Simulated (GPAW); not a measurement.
Wanted: an ASE script for a GPAW 26.7.0 run.

```yaml
Task: relaxation of cell and atoms
Functional: PBEsol
Dispersion: D3(BJ)
Potentials_or_basis: PAW data sets generated in the run's folder for this functional
Cutoff: 600 eV
Basis: pw
k_mesh: 6 × 6 × 6
Occupations: fermi-dirac, width 0.05 eV
Spin: no spin polarisation
Maxiter: 150
Optimizer: BFGS
Fmax: 0.02 eV/Å
Max_steps: 60
Convergence: density=1e-05 forces=0.0001
```

IrPt3:

```
Pt Ir
1.0
     3.95125    0.00000    0.00000
     0.00000    3.95125    0.00000
     0.00000    0.00000    3.95125
Pt Ir
3 1
Cartesian
  1.9756 1.9756 0.0000
  1.9756 0.0000 1.9756
  0.0000 1.9756 1.9756
  0.0000 0.0000 0.0000
```

The cell comes from a database or a generator and needn't be the stable form of this composition.

One way to write it, as run:

run.py

```python
from ase import Atoms
from ase.calculators.mixing import SumCalculator
from ase.filters import FrechetCellFilter
from ase.io import write
from ase.optimize import BFGS
from dftd3.ase import DFTD3
from gpaw import GPAW, PW, setup_paths

setup_paths.insert(0, '.')

atoms = Atoms(['Pt', 'Pt', 'Pt', 'Ir'],
              cell=[[3.951253, 0.0, 0.0],
                    [0.0, 3.951253, 0.0],
                    [0.0, 0.0, 3.951253]],
              scaled_positions=[[0.5, 0.5, 0.0],
                                [0.5, 0.0, 0.5],
                                [0.0, 0.5, 0.5],
                                [0.0, 0.0, 0.0]],
              pbc=True)

calc = GPAW(mode=PW(600),
            xc='PBEsol',
            kpts={'size': (6, 6, 6), 'gamma': True},
            occupations={'name': 'fermi-dirac', 'width': 0.05},
            nbands=54,
            convergence={'density': 1e-05, 'forces': 0.0001},
            maxiter=150,
            txt='gpaw.txt')
atoms.calc = SumCalculator([calc, DFTD3(method='pbesol', damping='d3bj')])
opt = BFGS(FrechetCellFilter(atoms), trajectory='relax.traj', logfile='-')
done = opt.run(fmax=0.02, steps=60)
calc.write('gs.gpw')
write('result.traj', atoms)
print('Converged:', done)
print('Cell:', atoms.cell.cellpar().round(4))
print('Volume:', round(atoms.get_volume(), 4))
print(atoms.get_scaled_positions().round(5))
```

Potentials or basis: PAW data sets generated in the run's folder for this functional, pw.

The run is started by

```console
$ gpaw-setup -f PBEsol Ir Pt
$ OMP_NUM_THREADS=1 python run.py
```

It gave:

```json
{
 "Relaxed volume": "14.39 Å³/atom",
 "Relaxed cell": "a = 3.861 Å, b = 3.861 Å, c = 3.861 Å, α = 90.00°, β = 90.00°, γ = 90.00°",
 "Space group after relaxing (to 0.05 Å)": "Pm-3m (No. 221)",
 "Energy gained by relaxing": "67.5 meV/atom",
 "Ionic steps": "4",
 "Pressure after relaxing": "-0.2 GPa",
 "Band gap on the k mesh": "none (metal or under the smearing width)",
 "Dispersion energy per atom": "-0.763 eV"
}
```

Caveat: the real-space grid changes only in steps as the cell moves; pairwise dispersion overbinds metals, which lowers pressure and volume.

Wall time 78 s on 1 thread of AMD EPYC 9R45 96-Core Processor (Zen 5) (shared host), peak memory 0.3 GiB.
